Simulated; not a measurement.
**Calculated gradients around a point defect for CdTe with potassium replacing Cd**

Defect: potassium replacing Cd, cell charge -1, 54 atoms; a supercell of CdTe (zinc blende type, F-43m) built from a COD entry (the entry's cell lengths or inner coordinates differ somewhat from later room-temperature determinations), with all atoms left at the host's positions.

```cif
data_KCd26Te27
_symmetry_space_group_name_H-M 'F-43m'
_symmetry_Int_Tables_number 216
_cell_length_a 19.2300
_cell_length_b 19.2300
_cell_length_c 19.2300
_cell_angle_alpha 90.000
_cell_angle_beta 90.000
_cell_angle_gamma 90.000
loop_
_atom_site_label
_atom_site_type_symbol
_atom_site_symmetry_multiplicity
_atom_site_Wyckoff_symbol
_atom_site_fract_x
_atom_site_fract_y
_atom_site_fract_z
K K 4 a 0.0000 0.0000 0.0000
Cd2 Cd 48 h 0.1667 0.0000 0.1667
Cd5 Cd 16 e 0.3333 0.8333 0.1667
Cd9 Cd 16 e 0.6667 0.6667 0.3333
Cd15 Cd 24 f 0.5000 0.6667 0.5000
Te28 Te 16 e 0.0833 0.9167 0.0833
Te29 Te 24 g 0.2500 0.9167 0.2500
Te33 Te 48 h 0.5833 0.7500 0.4167
Te41 Te 16 e 0.4167 0.5833 0.4167
Te54 Te 4 c 0.7500 0.2500 0.7500
```

One atom of each set is listed; the run and its k-mesh use a cell of 54 atoms with edges of 13.60, 13.60, 13.60 Å.

Computed with an electronic-structure code: DFT, PBE, plane waves and PAW, scalar-relativistic, 420 eV cutoff, Γ-centred 2×2×2 k-points, Fermi–Dirac smearing 0.01 eV, cell charge -1.

C_Q = eQV_zz/h, which is 24.18 MHz for Q = 1 b and V_zz = 10²¹ V/m²; η = (V_xx − V_yy)/V_zz.

Moments used: Q(39K) = 60.30 mb. A dash for C_Q marks nuclei without such a moment.

(1) What gradients do the nuclei at and around the defect feel?

Answers

(1) The run is not spin-polarised.

```tsv
site	atoms alike	distance (Å)	V_zz (10²¹ V/m²)	η	C_Q (MHz)
K	1	0.00	0.00	–	0
Te28	4	2.78	-34.3	0.00	–
Cd2	12	4.53	-1.43	0.74	–
Te33	12	5.31	1.59	0.55	–
Cd15	6	6.41	-0.17	0.87	–
Te29	6	6.99	-3.59	0.28	–
Cd5	4	7.85	0.45	0.00	–
Cd9	4	7.85	0.31	0.00	–
Te41	4	8.33	-0.40	0.00	–
Te54	1	8.33	0.00	–	–
```

In the pure host every site is cubic and has no gradient, so all of these come from the defect and its images.

The impurity has 4 Te at 2.78 Å.

The defect repeats with the cell of 54 atoms, so it feels its images. Te29, Cd5, Cd9, Te41 and Te54 lie about as near to a second image as to the first, so V_zz and η there (zeros too) aren't those beside a lone defect. A uniform background compensates the cell's charge. Without spin–orbit coupling the gradients at and beside Te can be off by some per cent, at some sites by more. With a gap of 0.9 eV on this mesh, small gradients can still move by 0.1 × 10²¹ V/m² or more as the k-mesh gets denser. The neighbours have not yet relaxed around the defect (largest force 1.9 eV/Å), and relaxing can change the values around it severalfold. Where η is near 1 the sign of V_zz means little.

Time and hardware: the run behind this (54 atoms in its input) took 2.5 min on 4 threads of Arm Neoverse V1, with a peak memory of 6 GiB. Command: `dft run input.yaml --threads 4 --pin off --max-ram 10240MiB --backend cpu --events-out ev --progress --plain --runs-dir out`. The machine was shared with other jobs. The program was a development build.
